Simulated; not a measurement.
# CuO (Cc): notebook

The runs below take CuO through density of states, phonons, with PBE, PBEsol.

All numbers are computed with an electronic-structure code; they aren't measurements. Logs are shortened: lines on timing, memory, paths and dates and some standing lists are left out, and cuts for length are marked.

## Step 1: Starting point

It takes space group Cc (No. 9, monoclinic). The conventional cell has a = 4.689 Å, b = 3.427 Å, c = 5.132 Å, α = 90.00°, β = 99.65°, γ = 90.00°. Cu (site symmetry 1) has 4 O at 1.91 to 2.02 Å as nearest neighbours. Around O (site symmetry 1) lie 4 Cu at 1.91 to 2.02 Å.

## Step 2: Density of states, PBE

The input, input.yaml:

```yaml
crystal:
  lattice:
    - [2.34464976, -1.71339982, 0.0]
    - [2.34464976, 1.71339982, 0.0]
    - [-0.86054991, 0.0, 5.05943948]
  atoms:
    - { symbol: Cu, position: [0.0032, 0.4968, 0.0] }
    - { symbol: Cu, position: [0.4968, 0.0032, 0.5] }
    - { symbol: O, position: [0.5714, 0.4056, 0.2537] }
    - { symbol: O, position: [0.4056, 0.5714, 0.7537] }
hamiltonian:
  xc: pbe
  pseudopotentials: { kind: paw }
kpoints:
  mp_grid: { grid: [10, 10, 5] }
scf:
  occupations: { method: fermi_dirac, width: 0.05 }
  n_extra_bands: 10
output:
  forces: true
  stress: true
  eigenvalues: true
  dos: { projected: false, de: 0.05, nscf_kmesh: { grid: [15, 15, 8] } }
  write_density: true
  write_potential: true
  elf: true
  volumetric_format: npy
```

Potentials or basis: built-in PAW.

Started as:

```bash
dft run input.yaml --threads 2 --pin off --max-ram 5632MiB --backend cpu --events-out ev --progress --plain --runs-dir out
```

Output:

```text
Warning: RAYON_NUM_THREADS=2 ignored (pool sized by the plan → 2); use --threads N
scf.n_extra_bands = 10 over 25 filled bands (N_el = 50.0): the run solves 35 bands
Engine: dft, aarch64-unknown-linux-gnu
Pseudopotentials: kind: paw
Pseudopotential: Cu, paw, valence charge 19, recommended cutoff 420 eV (normal), Cu.paw
Pseudopotential: O, paw, valence charge 6, recommended cutoff 420 eV (normal), O.paw
Functional definition: PBE
  parameter kappa = 0.804
  parameter beta = 0.06672455060314922
  exchange = pbe_x(kappa = kappa, mu = beta*pi^2/3)
  correlation = pbe_c(beta = beta)
Crystal: 4 atoms, lattice volume = 40.651 Å³
Basis set: ecut = 420 eV, 789 PW (Γ), exchange–correlation on 40×40×72 points (8 copies of the dense FFT grid, shifted against one another)
Bands: 35, of which v1, the nominal top of the filled ones, is band 25 counted from 1 (24 counted from 0)
Symmetry: 2 space group operations
Space group: Cc (ITA 9), of the structure as read, at distance tolerance 3.4e-5 Å
k-points: 141 of 500 (time reversal used)
Non-local potential: Cu, projectors of the file, l = 0: 3, l = 1: 2, l = 2: 3, l = 3: 1
Non-local potential: O, projectors of the file, l = 0: 2, l = 1: 2, l = 2: 1
PAW form: soft (Blöchl's): semilocal exchange-correlation on the pseudo side does not see the compensation charge
PAW one-centre angular grid: Cu, 590 points (default); XC on 64 Gauss nodes
PAW one-centre angular grid: O, 110 points (default); XC on 64 Gauss nodes
Initial density: superposition of atomic densities (neutral atoms: chi_scale 0, normalization atom), corrected by the library's trained network
Initial wavefunctions: pseudopotential atomic-orbital guess
Functional: x = pbe(κ = 0.804, μ = 0.2195149727645171), c = pbe(β = 0.06672455060314922)
SCF iter   1: F=—  HF=-14382.318397 eV  |F-HF|=—  |Δ(HF+E_count)|=         —  Δρ=4.82e-3  dr2=2.33e-3  ethr=1.77e-3  ⟨swp⟩=5.5  Hψ=18559  notcnv=0  defer=110
preconditioner: auto → Kerker (q_TF=auto, 2.824 Å⁻¹)  [metal: Δε(μ)=0.018 eV  Ē_g=15.729 eV  σ=0.050 eV  W_gap=0.09  n_scr=20 (ndim 8)  ℏωp=34.0 eV  f_vac=0.000  D(μ)=2.34/eV (n_scr^D=26)]
SCF iter   2: F=—  HF=-14382.317997 eV  |F-HF|=—  |Δ(HF+E_count)|=   3.99e-4  Δρ=2.38e-3  dr2=7.06e-4  ethr=4.67e-6  ⟨swp⟩=2.0  Hψ=8423  notcnv=0  defer=300
SCF iter   3: F=—  HF=-14382.317869 eV  |F-HF|=—  |Δ(HF+E_count)|=   1.28e-4  Δρ=3.64e-4  dr2=4.36e-5  ethr=1.41e-6  ⟨swp⟩=2.4  Hψ=6380  notcnv=0  defer=300
SCF iter   4: F=—  HF=-14382.317863 eV  |F-HF|=—  |Δ(HF+E_count)|=   6.40e-6  Δρ=1.23e-4  dr2=5.43e-6  ethr=8.73e-8  ⟨swp⟩=2.0  Hψ=6878  notcnv=0  defer=300
SCF iter   5: F=—  HF=-14382.317864 eV  |F-HF|=—  |Δ(HF+E_count)|=   8.59e-7  Δρ=4.31e-5  dr2=5.34e-7  ethr=1.09e-8  ⟨swp⟩=2.2  Hψ=6893  notcnv=0  defer=300
SCF iter   6: F=—  HF=-14382.317864 eV  |F-HF|=—  |Δ(HF+E_count)|=   1.69e-7  Δρ=2.75e-5  dr2=2.00e-7  ethr=2.00e-10  ⟨swp⟩=11.6  Hψ=37958  notcnv=0
SCF iter   7: F=-14382.317864 eV  HF=-14382.317864 eV  |F-HF|=7.61e-9  |Δ(HF+E_count)|=   6.38e-8  Δρ=7.00e-6  dr2=1.11e-8  ethr=2.00e-10  ⟨swp⟩=8.2  Hψ=26936  notcnv=0
SCF 1 converged in 7 iterations: F = -14382.317864 eV  dr2 = 1.11e-8
NSCF: frozen V_eff on 488 k-points
SCF converged after 7 iterations
Free energy (F): -14382.317864 eV
Harris-Foulkes:  -14382.317864 eV  (|F-HF|=7.61e-9)
Internal energy: -14382.298720 eV  (E = F + TS)
E sigma→0 (E₀):  -14382.308292 eV
Entropy (-TS):   -0.019144 eV (-4.786 meV/atom)
Fermi energy:    12.194967 eV
--- Per-component energies (eV) ---
  E_band       = -856.594636
  E_kinetic    = 943.096311
  E_local      = -9675.785385  (includes V_loc(G=0)·N_el)
  E_nonlocal   = 879.212892
  E_hartree    = 4191.720348
  E_xc         = -323.891079
  E_vxc        = -415.793117  (∫ρ·V_xc dr)
  E_paw        = -3639.820800  (= ΣΔE_a)
  E_vpaw       = -970.772253  (= ΣTr[D̂ρ^β])
  E_aug_tail   = 0.005471  (compensation charges beyond the density's cutoff)
  E_ewald      = -6756.836478
  E_smearing   = -0.019144  (= −TS)
  E_closure    = -0.000000  (closes the sum)
  Σ components = -14382.317864   (vs F -14382.317864, Δ=0.00e0)
--- Forces (eV/Å), atoms counted from 1 ---
  atom   1  Cu    -0.62910954     0.34702152     0.24343401
  atom   2  Cu    -0.62910954    -0.34702152     0.24343401
  atom   3  O      0.62910949     0.30777598    -0.24343050
  atom   4  O      0.62910949    -0.30777598    -0.24343050
  max |Σ_I F_I| component: 7.03e-6 eV/Å
--- Stress (GPa, compression-positive) ---
        5.471276       0.000000      -1.737963
        0.000000       6.672689       0.000000
       -1.737962       0.000000       4.945306
  P = ⅓ Tr σ = 5.6964 GPa (56.964 kbar)
--- Band table (eV; the first three rows and the last of 141) ---
  k-point 0: bands = ["-100.3861", "-100.3855", "-57.9196", "-57.9194", "-57.8920", "-57.8830", "-57.4738", "-57.4733", "-7.7610", "-6.4370", "4.0237", "6.6319", "6.9929", "8.8049", "8.8829", "8.9525", "9.1486", "9.4272", "9.5071", "9.6780", "9.8825", "9.9873", "10.0698", "10.5473", "12.4055", "13.1112", "13.8693", "18.1952", "20.3007", "25.4865", "27.8230", "28.5172", "28.9226", "29.1637", "30.2093"]
  k-point 1: bands = ["-100.3861", "-100.3856", "-57.9196", "-57.9194", "-57.8912", "-57.8839", "-57.4737", "-57.4733", "-7.6540", "-6.5887", "4.3977", "6.7161", "7.0126", "8.1767", "8.5683", "8.6408", "9.2236", "9.3852", "9.6719", "9.7419", "9.9381", "10.1178", "10.3586", "10.4503", "12.3739", "12.9642", "14.4034", "17.6290", "21.1441", "25.5237", "27.2920", "27.3784", "29.0168", "29.4066", "30.6462"]
  k-point 2: bands = ["-100.3859", "-100.3857", "-57.9195", "-57.9194", "-57.8889", "-57.8861", "-57.4736", "-57.4734", "-7.3582", "-6.9548", "5.4022", "6.6919", "6.9347", "7.1973", "8.1619", "8.2038", "9.3916", "9.4752", "9.7769", "9.8052", "9.8997", "10.0896", "10.6006", "10.7190", "12.3463", "12.6102", "15.5067", "16.6333", "22.8533", "24.7883", "26.2866", "26.7005", "29.2126", "29.4751", "30.5636"]
  k-point 140: bands = ["-100.3845", "-100.3844", "-57.9332", "-57.9321", "-57.8873", "-57.8856", "-57.4821", "-57.4812", "-6.3689", "-6.2590", "5.3426", "5.8411", "6.5285", "6.5976", "7.0128", "7.3995", "9.3632", "9.6515", "9.9362", "9.9557", "10.4649", "10.4759", "10.8633", "10.9554", "11.5129", "12.1577", "16.8236", "17.9779", "20.8051", "21.4823", "24.9072", "25.0201", "27.8275", "27.9912", "28.2485"]
```

It took 29 s on 2 threads of Arm Neoverse V1, shared host; peak memory 0.64 GiB.

Results:

- Free energy: -14382.3179 eV
- Pressure: 5.7 GPa
- Largest force: 0.759 eV/Å
- Band gap on the k mesh: none (metal or under the smearing width)
- Density of states at the Fermi level: 2.29 states/eV per cell

Forces on the atoms (eV/Å):
```
Cu  -0.629  0.347  0.243
Cu  -0.629 -0.347  0.243
O    0.629  0.308 -0.243
O    0.629 -0.308 -0.243
```

Stress tensor (GPa, compression positive):
```
 5.47  0.00 -1.74
 0.00  6.67  0.00
-1.74  0.00  4.95
```

States per cell in windows of 1 eV (zero at the Fermi level; states under -8 eV left out):
| from (eV) | total |
| --- | --- |
| -8.0 | 0.87 |
| -7.0 | 2.67 |
| -6.0 | 4.58 |
| -5.0 | 2.80 |
| -4.0 | 1.09 |
| -3.0 | 9.43 |
| -2.0 | 6.59 |
| -1.0 | 1.84 |
| 0.0 | 2.12 |
| 1.0 | 0.01 |
| 2.0 | 0.09 |
| 3.0 | 0.25 |
| 4.0 | 0.76 |
| 5.0 | 1.48 |
| 6.0 | 1.37 |
| 7.0 | 0.27 |

Caveat: the pressure holds a Pulay correction of +0.7 GPa for the finite cutoff; the run has no spin polarisation; semilocal functionals often make such compounds metallic where correlation or magnetic order opens a gap, which also shifts bond lengths.

## Step 3: Phonons, PBEsol

The input, input.yaml:

```yaml
crystal:
  lattice:
    - [2.34464976, -1.71339982, 0.0]
    - [2.34464976, 1.71339982, 0.0]
    - [-0.86054991, 0.0, 5.05943948]
  atoms:
    - { symbol: Cu, position: [0.0032, 0.4968, 0.0] }
    - { symbol: Cu, position: [0.4968, 0.0032, 0.5] }
    - { symbol: O, position: [0.5714, 0.4056, 0.2537] }
    - { symbol: O, position: [0.4056, 0.5714, 0.7537] }
hamiltonian:
  xc: pbesol
  pseudopotentials: { kind: paw }
kpoints:
  mp_grid: { grid: [8, 8, 5] }
scf:
  occupations: { method: fermi_dirac, width: 0.05 }
phonons:
  method: dfpt
```

Potentials or basis: built-in PAW.

Started as:

```bash
dft run input.yaml --threads 2 --pin off --max-ram 5632MiB --backend cpu --events-out ev --progress --plain --runs-dir out
```

Output:

```text
Warning: RAYON_NUM_THREADS=2 ignored (pool sized by the plan → 2); use --threads N
[... 4 set-up lines as earlier in the session ...]
Functional definition: PBEsol
  exchange = pbesol_x
  correlation = pbesol_c
Crystal: 4 atoms, lattice volume = 40.651 Å³
Basis set: ecut = 420 eV, 789 PW (Γ), exchange–correlation on 40×40×72 points (8 copies of the dense FFT grid, shifted against one another)
Bands: 30, of which v1, the nominal top of the filled ones, is band 25 counted from 1 (24 counted from 0)
[... 1 set-up line as earlier in the session ...]
k-points: 162 of 320 (irreducible under 1 space group operation, time reversal used)
[... 3 set-up lines as earlier in the session ...]
[... 36 lines left out ...]
  E_vxc        = -413.495223  (∫ρ·V_xc dr)
  E_paw        = -3555.221537  (= ΣΔE_a)
  E_vpaw       = -966.031703  (= ΣTr[D̂ρ^β])
  E_aug_tail   = 0.005398  (compensation charges beyond the density's cutoff)
  E_ewald      = -6756.836478
  E_core_change = 0.482980  (= ΣΔE_core)
  E_smearing   = -0.017146  (= −TS)
  E_closure    = -0.000000  (closes the sum)
  Σ components = -14296.365948   (vs F -14296.365948, Δ=0.00e0)
--- Band table (eV; the first three rows and the last of 162) ---
  k-point 0: bands = ["-100.2253", "-100.2246", "-57.9117", "-57.9115", "-57.8825", "-57.8733", "-57.4637", "-57.4632", "-7.8653", "-6.5097", "3.7888", "6.4354", "6.8027", "8.6277", "8.7088", "8.7841", "8.9759", "9.2613", "9.3425", "9.5183", "9.7221", "9.8341", "9.9128", "10.4020", "12.2413", "12.9447", "13.6419", "17.8897", "20.0766", "25.1913"]
  k-point 1: bands = ["-100.2252", "-100.2247", "-57.9117", "-57.9115", "-57.8816", "-57.8742", "-57.4636", "-57.4632", "-7.7563", "-6.6660", "4.1685", "6.5198", "6.8215", "7.9967", "8.3955", "8.4617", "9.0494", "9.2185", "9.5143", "9.5837", "9.7827", "9.9632", "10.2002", "10.3013", "12.2086", "12.7960", "14.1780", "17.3568", "20.8897", "25.2264"]
  k-point 2: bands = ["-100.2250", "-100.2248", "-57.9116", "-57.9115", "-57.8793", "-57.8765", "-57.4635", "-57.4633", "-7.4544", "-7.0418", "5.1868", "6.4931", "6.7390", "7.0046", "7.9835", "8.0287", "9.2228", "9.3101", "9.6205", "9.6502", "9.7427", "9.9343", "10.4481", "10.5665", "12.1741", "12.4380", "15.2794", "16.3914", "22.5731", "24.4908"]
  k-point 161: bands = ["-100.2236", "-100.2235", "-57.9256", "-57.9244", "-57.8778", "-57.8760", "-57.4721", "-57.4712", "-6.4384", "-6.3264", "5.1195", "5.6216", "6.3259", "6.3954", "6.8183", "7.2111", "9.1958", "9.4899", "9.7890", "9.8102", "10.3099", "10.3213", "10.7120", "10.7992", "11.3347", "11.9775", "16.5458", "17.7062", "20.5427", "21.2322"]
--- Phonons (Γ-DFPT): 6 representative perturbations + reference, on 162 of 320 k-points (Σ response iterations 23) ---
  k mesh reduced under 1 symmetry operation, with k and −k counted as one. Each operation leaves every solved perturbation unchanged. A smaller set is not used because it would not reduce the number of displacements times k-points to solve
  ASR residual: 9.738e-4 → 0.000e0 eV/Å²; symmetrization residual: 5.682e-6 eV/Å²
  ASR residual per site (eV/Å²): 9.74e-4 9.74e-4 2.93e-4 2.93e-4
  Γ frequencies (cm⁻¹): 0.00 0.00 0.00 140.70 153.36 253.39 270.91 323.17 376.47 442.76 492.18 494.75
  non-analytic LO–TO correction: not included (Born effective charges unavailable; polar crystals: no LO–TO splitting at Γ)
```

second_order_force_constants.tsv:

```text
# format = dft-second-order-force-constants/2
# a1_ang = 2.34464976e0 -1.71339982e0 0e0
[... 31 lines left out ...]
1	0	0	0	0	0	-2.6240192056692635e-1	-1.6009651126805635e-1	1.4033318562358676e-1	1.6009651126805635e-1	-6.825206078886765e-1	2.1719409920274593e-1	1.4033318562358676e-1	-2.1719409920274593e-1	-4.348046573300735e0
1	1	0	0	0	1	9.569602693230049e0	4.567191507814414e0	-1.3415752143452464e0	4.567191507814414e0	7.293630619851189e0	1.6149496597673947e0	-1.3415752143452466e0	1.6149496597673947e0	1.4683612495506601e1
[... 8 lines left out ...]
3	2	0	0	0	2	1.90101165749001e0	-1.7953809464743124e-2	9.60671863920517e-2	1.7953809464743124e-2	9.695988637690807e-1	-6.9837709699022e-2	9.60671863920517e-2	6.9837709699022e-2	-1.331356472984254e0
3	3	0	0	0	3	7.406189115173113e0	-3.7552984211949036e-1	-1.2973092151137116e0	-3.7552984211949125e-1	5.641511148193432e0	1.631176009958696e0	-1.2973092151137113e0	1.631176009958696e0	1.166692239519012e1
```

Run time: 78 s. Hardware: 2 threads of Arm Neoverse V1, shared host; peak memory 0.9 GiB.

What came out:

| Property | Result |
| --- | --- |
| Free energy | -14296.3659 eV |
| Band gap on the k mesh | none (metal or under the smearing width) |
| Highest phonon frequency at Γ | 495 cm⁻¹ |

Levels at points of the mesh, in eV from the Fermi level:
```csv
k point,band 22,band 23,band 24,band 25,band 26,band 27,band 28,band 29
"(0.00, 0.00, 0.00)",-2.19,-2.11,-1.62,0.22,0.92,1.62,5.87,8.05
"(0.00, -0.50, 0.00)",-1.57,-1.47,-1.37,-0.04,0.29,4.75,6.15,6.85
"(-0.50, 0.00, 0.00)",-1.57,-1.47,-1.37,-0.04,0.29,4.75,6.15,6.85
"(-0.50, -0.50, 0.00)",-2.10,-1.67,-1.19,-0.63,1.07,3.21,6.91,8.41
```

Phonon frequencies in cm⁻¹ (negative: imaginary):
| q point | frequencies |
| --- | --- |
| (0.000, 0.000, 0.000) | 0 0 0 141 153 253 271 323 376 443 492 495 |

Caveat: the run has no spin polarisation; semilocal functionals often make such compounds metallic where correlation or magnetic order opens a gap, which also shifts bond lengths; the PAW data sets come from PBE, with cores solved anew for the run's functional, which leaves a small shift of forces and pressure.
